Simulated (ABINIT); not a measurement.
# Nb (Im-3m) in ABINIT: notebook, part 2 of 2

ABINIT 10.8.3 (patched build).

**3. Band structure, SOGGA, spin-orbit coupling, no magnetisation**

run.abi reads:

```
ndtset 2

pp_dirpath "./"
pseudos "Nb.GGA_PBE-JTH.xml"

acell 3*1.0 Angstrom
rprim
    -1.6639500000     1.6639500000     1.6639500000
     1.6639500000    -1.6639500000     1.6639500000
     1.6639500000     1.6639500000    -1.6639500000
ntypat 1
znucl 41
natom 1
typat 1
xcart
     0.0000000000     0.0000000000     0.0000000000

ecut 435.382180 eV
pawecutdg 32.0

ixc -150130

occopt 3
tsmear 0.05 eV

nspinor 2
nspden 1
pawspnorb 1

nstep 100

iomode 3
prtwf 0
prteig 0
prtebands 0
enunit 1
prtden1 1

kptopt1 4
ngkpt1 11 11 11
nshiftk1 1
shiftk1 0.0 0.0 0.0
nband1 22
tolvrs1 1.0e-9

iscf2 -2
getden2 1
nband2 34
nbdbuf2 8
tolwfr2 1.0e-11
kptopt2 -5
ndivsm2 8
prteig2 1
prtvol2 -3
kptbounds2
     0.0000000000     0.0000000000     0.0000000000
     0.5000000000    -0.5000000000     0.5000000000
     0.0000000000     0.0000000000     0.5000000000
     0.0000000000     0.0000000000     0.0000000000
     0.2500000000     0.2500000000     0.2500000000
     0.5000000000    -0.5000000000     0.5000000000
```

Potentials or basis: JTH PAW PBE v2.0.

Started as:

```bash
> abinit run.abi > log 2>&1
```

run.abo:

```text
.Version 10.8.3 of ABINIT
 DATASET    1 : space group I4 3 2 (#211); Bravais cI (body-center cubic)
================================================================================
 Values of the parameters that define the memory need for DATASET  1.
     intxc =       0    ionmov =       0      iscf =      17    lmnmax =      18
     lnmax =       6     mgfft =      20  mpssoang =       3    mqgrid =    3001
     natom =       1  nloc_mem =       2    nspden =       1   nspinor =       2
    nsppol =       1      nsym =      24    n1xccc =       1    ntypat =       1
    occopt =       3   xclevel =       2
       mpw =         392          nfft =        8000          nkpt =          66
 PAW method is used; the additional fine FFT grid is defined by:
   mgfftf=        30    nfftf =     27000
================================================================================
================================================================================

 DATASET    2 : space group I4 3 2 (#211); Bravais cI (body-center cubic)
================================================================================
 Values of the parameters that define the memory need for DATASET  2.
     intxc =       0    ionmov =       0      iscf =      -2    lmnmax =      18
     lnmax =       6     mgfft =      20  mpssoang =       3    mqgrid =    3001
     natom =       1  nloc_mem =       2    nspden =       1   nspinor =       2
    nsppol =       1      nsym =      24    n1xccc =       1    ntypat =       1
    occopt =       3   xclevel =       2
       mpw =         394          nfft =        8000          nkpt =          48
 PAW method is used; the additional fine FFT grid is defined by:
   mgfftf=        30    nfftf =     27000
================================================================================
================================================================================

--------------------------------------------------------------------------------
------------- Echo of variables that govern the present computation ------------
--------------------------------------------------------------------------------
 -outvars: echo values of preprocessed input variables --------
            acell      1.8897261259E+00  1.8897261259E+00  1.8897261259E+00 Bohr
              amu      9.29063800E+01
             ecut      1.60000000E+01 Hartree
           enunit           1
           getden1          0
           getden2          1
             iscf1         17
             iscf2         -2
              ixc     -150130
           jdtset        1    2
           kptopt1          4
           kptopt2         -5
         kptrlatt       11    0    0      0   11    0      0    0   11
          kptrlen1     5.99090526E+01
          kptrlen2     3.00000000E+01
            natom           1
            nband1         22
            nband2         34
           nbdbuf1          0
           nbdbuf2          8
           ndtset           2
           ndivsm1          0
           ndivsm2          8
            ngfft          20      20      20
          ngfftdg          30      30      30
             nkpt1         66
             nkpt2         48
[... 251 lines left out ...]
 -1.4999E+00 -1.4999E+00 -6.4778E-01 -6.4778E-01 -5.6915E-01 -5.6915E-01
 -5.6915E-01 -5.6915E-01  2.7623E-01  2.7623E-01  5.0777E-01  5.0777E-01
  5.0777E-01  5.0777E-01  5.1178E-01  5.1178E-01  6.1345E-01  6.1345E-01
  6.1345E-01  6.1345E-01  1.0115E+00  1.0115E+00  1.0115E+00  1.0115E+00
  1.0115E+00  1.0115E+00  1.4006E+00  1.4006E+00  1.4006E+00  1.4006E+00
[... 551 lines left out ...]
  1.1751E+00  1.1751E+00  1.2310E+00  1.2310E+00  1.2312E+00  1.2312E+00
  1.3019E+00  1.3019E+00  1.6911E+00  1.7015E+00
 Non-SCF case, kpt   48 (  0.50000 -0.50000  0.50000), residuals and eigenvalues=
  4.27E-12  5.39E-12  4.79E-12  9.21E-12  2.92E-12  6.63E-12  3.24E-12  4.31E-12
  1.87E-12  2.71E-12  4.95E-12  7.27E-12  3.03E-12  6.62E-12  2.12E-12  7.79E-12
  1.87E-12  3.74E-12  1.98E-12  6.39E-12  3.81E-12  6.03E-12  3.57E-12  7.44E-12
  2.20E-12  2.50E-12  2.19E-12  4.35E-12  6.23E-12  2.97E-12  3.68E-12  9.07E-12
  3.13E-04  4.84E-04
 -1.4857E+00 -1.4857E+00 -6.7656E-01 -6.7656E-01 -6.0304E-01 -6.0304E-01
 -6.0304E-01 -6.0304E-01  3.6170E-01  3.6170E-01  3.6170E-01  3.6170E-01
  6.9554E-01  6.9554E-01  6.9554E-01  6.9554E-01  7.0153E-01  7.0153E-01
  8.0365E-01  8.0365E-01  8.2559E-01  8.2559E-01  8.2559E-01  8.2559E-01
  1.1591E+00  1.1591E+00  1.2376E+00  1.2376E+00  1.2376E+00  1.2376E+00
  1.2937E+00  1.2937E+00  1.7160E+00  1.7242E+00

--- !ResultsGS
iteration_state: {dtset: 2, }
comment   : Summary of ground state results
lattice_vectors:
- [ -3.1444098,   3.1444098,   3.1444098, ]
- [  3.1444098,  -3.1444098,   3.1444098, ]
- [  3.1444098,   3.1444098,  -3.1444098, ]
lattice_lengths: [   5.44628,    5.44628,    5.44628, ]
lattice_angles: [109.471, 109.471, 109.471, ] # degrees, (23, 13, 12)
lattice_volume:   1.2435905E+02
convergence: {deltae:  0.000E+00, res2:  0.000E+00, residm:  9.984E-12, diffor:  0.000E+00, }
etotal    :  -5.74795454E+01
entropy   :   0.00000000E+00
fermie    :   4.93329444E-01
cartesian_stress_tensor: null
pressure_GPa: null
xred      :
- [  0.0000E+00,   0.0000E+00,   0.0000E+00, Nb]
cartesian_forces: null
force_length_stats: {min: null, max: null, mean: null, }
...

 Integrated electronic density in atomic spheres:
 ------------------------------------------------
 Atom  Sphere_radius  Integrated_density
    1        2.22094         10.10803416

================================================================================

 ----iterations are completed or convergence reached----

 Mean square residual over all n,k,spin=   42.773E-13; max=  99.842E-13
 reduced coordinates (array xred) for    1 atoms
       0.000000000000      0.000000000000      0.000000000000

 cartesian coordinates (angstrom) at end:
    1      0.00000000000000     0.00000000000000     0.00000000000000
 length scales=  1.889726125908  1.889726125908  1.889726125908 bohr
              =  1.000000000000  1.000000000000  1.000000000000 angstroms
 Eigenvalues (   eV  ) for nkpt=  48  k points:
 kpt#   1, nband= 34, wtk=  1.00000, kpt=  0.0000  0.0000  0.0000 (reduced coord)
 -40.81372  -40.81372  -17.62704  -17.62704  -15.48738  -15.48738  -15.48738  -15.48738
   7.51661    7.51661   13.81722   13.81722   13.81722   13.81722   13.92614   13.92614
  16.69276   16.69276   16.69276   16.69276   27.52394   27.52394   27.52394   27.52394
  27.52394   27.52394   38.11178   38.11178   38.11178   38.11178   40.44020   40.48165
  41.04664   41.04664
 kpt#   2, nband= 34, wtk=  1.00000, kpt=  0.0455 -0.0455  0.0455 (reduced coord)
 -40.80475  -40.80475  -17.64838  -17.64838  -15.52091  -15.52091  -15.50526  -15.50526
   7.68370    7.68370   13.79757   13.79757   13.84114   13.84114   13.95866   13.95866
  16.43956   16.43956   16.77824   16.77824   27.76300   27.76300   27.81212   27.81212
  27.81378   27.81378   36.20599   36.20599   38.38781   38.38781   40.44811   40.44811
  40.89267   40.89275
 kpt#   3, nband= 34, wtk=  1.00000, kpt=  0.0909 -0.0909  0.0909 (reduced coord)
 -40.77881  -40.77881  -17.70972  -17.70972  -15.61446  -15.61446  -15.55783  -15.55783
   8.16337    8.16337   13.76277   13.76277   13.83160   13.83160   14.15950   14.15950
  15.76839   15.76839   17.01907   17.01907   28.38243   28.38243   28.63577   28.63577
  28.64231   28.64231   33.44849   33.44849   39.21814   39.21814   39.80607   39.80607
[... 257 lines left out ...]
  33.03471   33.03471   33.04831   33.04831   33.14606   33.14606   36.10342   36.10342
  44.11652   44.11815
 kpt#  47, nband= 34, wtk=  1.00000, kpt=  0.4750 -0.4250  0.4750 (reduced coord)
 -40.43364  -40.43364  -18.40091  -18.40091  -16.41460  -16.41460  -16.38287  -16.38287
   9.94611    9.94611    9.94877    9.94877   18.08030   18.08030   18.74890   18.74890
  18.83340   18.83340   22.23129   22.23129   22.69517   22.69517   22.91291   22.91291
  31.97500   31.97500   33.49740   33.49740   33.50134   33.50134   35.42770   35.42770
  46.01728   46.30133
 kpt#  48, nband= 34, wtk=  1.00000, kpt=  0.5000 -0.5000  0.5000 (reduced coord)
 -40.42777  -40.42777  -18.41023  -18.41023  -16.40962  -16.40962  -16.40962  -16.40962
   9.84227    9.84227    9.84227    9.84227   18.92673   18.92673   18.92673   18.92673
  19.08953   19.08953   21.86831   21.86831   22.46534   22.46534   22.46534   22.46534
  31.54114   31.54114   33.67791   33.67791   33.67791   33.67791   35.20449   35.20449
  46.69383   46.91687

== END DATASET(S) ==============================================================
================================================================================

 -outvars: echo values of variables after computation  --------
            acell      1.8897261259E+00  1.8897261259E+00  1.8897261259E+00 Bohr
           etotal1    -5.7479545450E+01
            fcart1    -0.0000000000E+00 -0.0000000000E+00 -0.0000000000E+00
            rprim     -1.6639500000E+00  1.6639500000E+00  1.6639500000E+00
                       1.6639500000E+00 -1.6639500000E+00  1.6639500000E+00
                       1.6639500000E+00  1.6639500000E+00 -1.6639500000E+00
           strten1     3.1680129187E-04  3.1680129187E-04  3.1680129187E-04
                       0.0000000000E+00  0.0000000000E+00  0.0000000000E+00
 Calculation completed.
```

What came out:

```
Free energy                                           : -1564.0981 eV
Pressure                                              : -9.3 GPa
Band gap on the k mesh                                : none (metal or under the smearing width)
Valence electrons inside the program's atomic spheres : Nb 10.11 (radii [1.1753] Å)
```

Levels at the corners of the path, in eV from the Fermi level:
```tsv
point	band 10	band 11	band 12	band 13	band 14	band 15
Γ	-5.91	0.39	0.39	0.39	0.39	0.50
H	-3.58	-3.58	-3.58	5.50	5.50	5.50
N	-3.62	-1.55	-1.55	2.15	2.15	3.29
Γ	-5.91	0.39	0.39	0.39	0.39	0.50
P	-1.15	-1.00	-1.00	-1.00	-1.00	4.09
H	-3.58	-3.58	-3.58	5.50	5.50	5.50
```

Caveat: the PAW data sets were made with another functional, which shifts forces and pressure a little.

**4. Equation of state, LDA**

run.abi reads:

```
# Datasets: one volume each
ndtset 7
getwfk -1
scalecart1 3*0.9795861087
scalecart2 3*0.9864848297
scalecart3 3*0.9932883884
scalecart4 3*1.0000000000
scalecart5 3*1.0066227096
scalecart6 3*1.0131594038
scalecart7 3*1.0196128224

# Pseudopotentials
pp_dirpath "./"
pseudos "Nb.LDA_PW-JTH.xml"

# Structure
acell 5.4462775076 5.4462775076 5.4462775076
rprim
    -0.5773502692     0.5773502692     0.5773502692
     0.5773502692    -0.5773502692     0.5773502692
     0.5773502692     0.5773502692    -0.5773502692
ntypat 1
znucl 41
natom 1
typat 1
xred
     0.0000000000     0.0000000000     0.0000000000

# Plane-wave basis
ecut 21.0
pawecutdg 42.0

# k points
kptopt 1
ngkpt 11 11 11
nshiftk 1
shiftk 0.0 0.0 0.0

# Exchange and correlation
ixc 7

# Bands and occupations
nband 11
occopt 3
tsmear 0.00183747

# SCF cycle
nstep 100
tolvrs 1.0e-9

# Output
iomode 3
prtwf 1
prtden 0
prteig 0
prtebands 0
enunit 2
```

Potentials or basis: JTH PAW LDA v2.0.

Started as:

```bash
> abinit run.abi > log 2>&1
```

The run converged. Its results:

```
Equilibrium volume : 17.19 Å³/atom (rough: see the caveat)
Bulk modulus       : 188 GPa (rough)
```

Energy against volume, from the lowest point:
| volume (Å³/atom) | energy (meV/atom) |
| --- | --- |
| 17.322 | 0.00 |
| 17.691 | 7.61 |
| 18.060 | 23.42 |
| 18.428 | 46.73 |
| 18.797 | 76.81 |
| 19.165 | 113.13 |
| 19.534 | 155.12 |

Caveat: pressures at fixed basis lie under the slope of the energies; the minimum lies near or beyond the end of the volumes run.

**5. Equation of state, RPBE**

run.abi: that of step 4 with these lines changed.

```diff
@@ -13,6 +13,6 @@
 pp_dirpath "./"
-pseudos "Nb.LDA_PW-JTH.xml"
+pseudos "Nb.GGA_PBE-JTH.xml"
 
 # Structure
-acell 5.4462775076 5.4462775076 5.4462775076
+acell 2.8820459413 2.8820459413 2.8820459413 Angstrom
 rprim
@@ -29,4 +29,4 @@
 # Plane-wave basis
-ecut 21.0
-pawecutdg 42.0
+ecut 16.0
+pawecutdg 32.0
 
@@ -39,3 +39,3 @@
 # Exchange and correlation
-ixc 7
+ixc 15
 
@@ -56,2 +56,2 @@
 prtebands 0
-enunit 2
+enunit 1
```

Potentials or basis: JTH PAW PBE v2.0.

Started as:

```bash
> abinit run.abi > log 2>&1
```

It converged, with:

| Property | Result |
| --- | --- |
| Equilibrium volume | 18.52 Å³/atom |
| Bulk modulus | 166 GPa |
| Pressure derivative of the bulk modulus | 3.2 |

Energy against volume, from the lowest point:
| volume (Å³/atom) | energy (meV/atom) |
| --- | --- |
| 17.322 | 43.40 |
| 17.691 | 20.03 |
| 18.060 | 5.82 |
| 18.428 | 0.00 |
| 18.797 | 1.95 |
| 19.165 | 11.06 |
| 19.534 | 26.64 |

Caveat: pressures at fixed basis lie under the slope of the energies; the PAW data sets were made with another functional, which shifts forces and pressure a little.

**6. The reference run**

An earlier run on the cell as given: functional PBE; potentials or basis JTH PAW PBE v2.0; cutoff 435 eV; k mesh 11 × 11 × 11; occupations fermi-dirac, width 0.05 eV; no spin polarisation.

- Pressure: -2.5 GPa
- Band gap on the k mesh: none (metal or under the smearing width)
- Valence electrons inside the program's atomic spheres: Nb 10.13 (radii [1.1753] Å)

**7. Overview**

| task | level | potentials or basis | spin | cutoff (eV) | fine-grid cutoff | gap on the mesh (eV) | pressure (GPa) |
| --- | --- | --- | --- | --- | --- | --- | --- |
| equation of state | BP86+D3 | JTH PAW PBE v2.0 | off | 435 | 870.764 eV | - | - |
| band structure | SOGGA | JTH PAW PBE v2.0 | SOC, no magnetisation | 435 | 870.764 eV | none | -9.3 |
| equation of state | LDA | JTH PAW LDA v2.0 | off | 571 | 1142.88 eV | - | - |
| equation of state | RPBE | JTH PAW PBE v2.0 | off | 435 | 870.764 eV | - | - |
| single point | PBE | JTH PAW PBE v2.0 | off | 435 | 870.764 eV | none | -2.5 |

Alike in all rows: cell as given; k mesh 11 × 11 × 11; smearing fermi-dirac 0.05 eV.

Caveats: pressures at fixed basis lie under the slope of the energies (some runs); the PAW data sets were made with another functional, which shifts forces and pressure a little (some runs); the minimum lies near or beyond the end of the volumes run (some runs).

Total energies depend on the potentials used, so only differences within one code and one set of settings carry meaning.

**8. Comparison with measurements**

Step 5. A measured bulk modulus of Nb is 169 GPa (quoted in “Pressure effects on the electronic structure and superconductivity of (TaNb)0.67(HfZrTi)0.33 high entropy alloy”, 2019, arxiv:1910.08312); the calculated 166 GPa misses it by -2.0 %. The fit is for a static lattice scaled at fixed shape and fixed fractional positions.
